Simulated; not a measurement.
# BN: one crystal by all-electron and frozen-core methods

The same cell of BN is computed with LAPW, all electrons, PAW on the default files and all-electron PAW on datasets made for the crystal, to set the results side by side.

Computed with an electronic-structure code (DFT PBEsol, scalar-relativistic, unless a step's input says otherwise).

### 1 The starting structure

Symmetry: P6_3/mmc, No. 194, hexagonal system. The conventional cell has a = 2.504 Å, b = 2.504 Å, c = 6.661 Å, α = 90.00°, β = 90.00°, γ = 120.00°. B (site symmetry -6m2) has 3 N at 1.45 Å as nearest neighbours. N (site symmetry -6m2) is surrounded by 3 B at 1.45 Å.

As a file:

```cif
data_structure
_symmetry_space_group_name_H-M 'P6_3/mmc'
_symmetry_Int_Tables_number 194
_cell_length_a 2.5040
_cell_length_b 2.5040
_cell_length_c 6.6612
_cell_angle_alpha 90.000
_cell_angle_beta 90.000
_cell_angle_gamma 120.000
_cell_volume 36.17
loop_
_atom_site_label
_atom_site_type_symbol
_atom_site_symmetry_multiplicity
_atom_site_Wyckoff_symbol
_atom_site_fract_x
_atom_site_fract_y
_atom_site_fract_z
_atom_site_occupancy
B1 B 2 c 0.33333 0.66667 0.25000 1
N1 N 2 d 0.33333 0.66667 0.75000 1
```

The file gives the conventional cell by its symmetry; the runs use the cell typed in the input.

Structure: COD 9008997, as refined from experiment and not relaxed.

Atoms are numbered in the order of the input: B1, B2, N3, N4.

### 2 LAPW, all electrons

Input file input.yaml:

```yaml
crystal:
  lattice:
    - [2.5039917043, 0.0, 0.0]
    - [-1.2519958522, 2.1685204268, 0.0]
    - [0.0, 0.0, 6.6612]
  atoms:
    - { symbol: B, position: [0.3333333333, 0.6666666667, 0.25] }
    - { symbol: B, position: [0.6666666667, 0.3333333333, 0.75] }
    - { symbol: "N", position: [0.3333333333, 0.6666666667, 0.75] }
    - { symbol: "N", position: [0.6666666667, 0.3333333333, 0.25] }
kpoints:
  mp_grid: { grid: [11, 11, 4] }
  band_path:
    path:
      - [0.0, 0.0, 0.0]
      - [0.5, 0.0, 0.0]
      - [0.3333333333, 0.3333333333, 0.0]
      - [0.0, 0.0, 0.0]
      - [0.0, 0.0, 0.5]
      - [0.5, 0.0, 0.5]
      - [0.3333333333, 0.3333333333, 0.5]
      - [0.0, 0.0, 0.5]
      - [0.5, 0.0, 0.5]
    npoints: 14
scf:
  occupations: { method: fermi_dirac, width: 0.02 }
hamiltonian:
  xc: pbesol
  pseudopotentials: { kind: all_electron, lapw: { basis_error: 0.001 } }
output:
  forces: true
  stress: true
  eigenvalues: true
  populations: true
  dos: { projected: true, de: 0.2, e_range: [-14, 8] }
```

Command:

```sh
$ dft run input.yaml --threads 1 --pin off --max-ram 6144MiB --backend cpu --events-out ev --progress --plain --runs-dir out
```

### 3 PAW on the default files

input.yaml, as its differences from that of step 2:

```diff
@@ -28,3 +28,3 @@
   xc: pbesol
-  pseudopotentials: { kind: all_electron, lapw: { basis_error: 0.001 } }
+  pseudopotentials: { kind: paw }
 output:
@@ -33,3 +33,9 @@
   eigenvalues: true
+  efg: { contact_densities: true }
   populations: true
+  bader: true
   dos: { projected: true, de: 0.2, e_range: [-14, 8] }
+  write_density: true
+  write_potential: true
+  elf: true
+  volumetric_format: npy
```

### 4 All-electron PAW on datasets made for the crystal

input.yaml, as its differences from that of step 3:

```diff
@@ -23,3 +23,3 @@
       - [0.5, 0.0, 0.5]
-    npoints: 14
+    npoints: 8
 scf:
@@ -28,3 +28,3 @@
   xc: pbesol
-  pseudopotentials: { kind: paw }
+  pseudopotentials: { kind: all_electron, datasets: crystal }
 output:
@@ -34,8 +34 @@
   efg: { contact_densities: true }
-  populations: true
-  bader: true
-  dos: { projected: true, de: 0.2, e_range: [-14, 8] }
-  write_density: true
-  write_potential: true
-  elf: true
-  volumetric_format: npy
```

(Steps that only read results are left out.)

Before running it: what results should come out? Wanted: pressure; gap; Bader charges; highest ELF.

**Answer**, as computed:

```
           quantity                                           value
           pressure  LAPW 0.41, PAW 0.43, crystal datasets 0.41 GPa
         gap (LAPW)                 4.14 eV, indirect from K–Γ to M
Bader charges (PAW)                            B1 +2.22, N3 -2.22 e
  highest ELF (PAW)                             0.92, 0.74 Å from N
```

What this shows: The pressure is within half a GPa of zero, so the volume is close to equilibrium at this level. The gap is 4.14 eV, indirect from K–Γ to M. It is the Kohn-Sham gap of a semilocal functional, which mostly lies below the gap found in experiment. The top eV of the valence band is mostly N 2p (89 % of the projected weight). The projection holds only the free atom's occupied shells (B 2s, B 2p, N 2s, N 2p in this range). The field gradient at B1, the largest by crystal datasets, is 2.79 by PAW and 2.86 by crystal datasets (10²¹ V/m²), within 5 %. In pressure, PAW differs from LAPW by +0.02 GPa and less than 0.01 eV in the gap.

**Sources of the measured values.**

Q: Is the gap direct or indirect, and at what energy does it appear?

A: In bulk crystals it is indirect. Photoluminescence at 8 K from crystals grown at high pressure and temperature shows phonon-assisted lines at 5.76, 5.79, 5.86 and 5.89 eV, which the authors take as proof of an indirect gap [3]. Reflectance of a bulk crystal at 10 K has a maximum at 6.1 eV, assigned to direct excitons [6]. A film laid down on sapphire by pulsed laser deposition absorbs most strongly near 214 nm at room temperature, and a Tauc plot was read as a direct gap of about 5.95 eV [8]. That reading is doubtful as a band gap, since the Tauc construction assumes band-to-band absorption without excitonic effects and the edge here is strongly excitonic. An exciton lies below the quasiparticle gap of its own kind, direct or indirect, by its binding energy, some tenths of an eV, and the phonon-assisted lines lie lower still by the energy of the emitted phonon.

Q: How wide are the valence bands?

A: Angle-resolved photoemission at 25 K, on a bulk-like flake exfoliated onto Nb-doped TiO₂, gives 6.8 eV for the π band and 19.4 eV for the π and σ bands together [5].

Q: What are the zone-centre phonon frequencies?

A: The high-frequency in-plane E₂g Raman mode lies at 1366.6 ± 0.2 cm⁻¹ as a mean over six bulk crystals [1], and at 1365.46 ± 0.04 cm⁻¹ in a floating-zone crystal of natural isotopic composition at 295 K [2]. The difference of 1.1 cm⁻¹ exceeds both stated errors and may come from spectrometer calibration. The interlayer shear mode of the same floating-zone crystal is at 51.78 ± 0.09 cm⁻¹ [2]. The infrared-active in-plane E₁u TO mode, fitted to room-temperature reflectance of three epitaxial films on sapphire between 8 and 60 nm thick, falls between 1367.15 and 1368.66 cm⁻¹ [7]; strain may contribute to this spread.

Q: How strongly do the layers bind?

A: Force microscopy on small mesas in ambient air at room temperature gives a cohesion energy of 0.326 ± 0.026 J/m² when the layers are pulled apart and 0.372 ± 0.015 J/m² when they are sheared [4]. The authors suggest that a little friction raises the shear result [4]. The first value is therefore the better one to set beside a calculated interlayer binding energy.

Q: What does pressure do?

A: Earlier work quoted in [3] found that the absorption edge moves down by 36 ± 1 meV/GPa up to 2.3 GPa. Other earlier measurements, also quoted there, show the high- and low-frequency E₂g modes rising by about 4 and 5 cm⁻¹/GPa between 0 and 11 GPa, and place the change to wurtzite BN near 13 GPa [3]. That pressure probably marks a kinetic onset on compression, so it is not a test of the enthalpy crossing between the two phases.

Sources

[1] "Raman Signature and Phonon Dispersion of Atomically Thin Boron Nitride" (2020, arXiv:2008.01656)
[2] "Growth of hexagonal BN crystals by traveling-solvent floating zone" (2024, arXiv:2412.17195)
[3] "Spontaneous emission of color centers at 4eV in hexagonal boron nitride under hydrostatic pressure" (2019, arXiv:1905.07985)
[4] "Direct measurements of interfacial adhesion in 2D materials and van der Waals heterostructures in ambient air" (2020, doi:10.1038/s41467-020-19411-7)
[5] "Electronic Structure of Exfoliated and Epitaxial Hexagonal Boron Nitride" (2018, arXiv:1807.11252)
[6] "Direct band-gap crossover in epitaxial monolayer boron nitride" (2019, doi:10.1038/s41467-019-10610-5)
[7] "Temperature induced giant shift of phonon energy in epitaxial boron nitride layers" (2022, arXiv:2204.12905)
[8] "Unidirectional domain growth of hexagonal boron nitride thin films" (2022, arXiv:2208.09469)

Timing: 3 timed runs behind this (inputs of 4 atoms) took 14 to 37 s of wall time each, on one thread of Arm Neoverse V2. The hosts were shared, so the times are rough. The program was a development build.
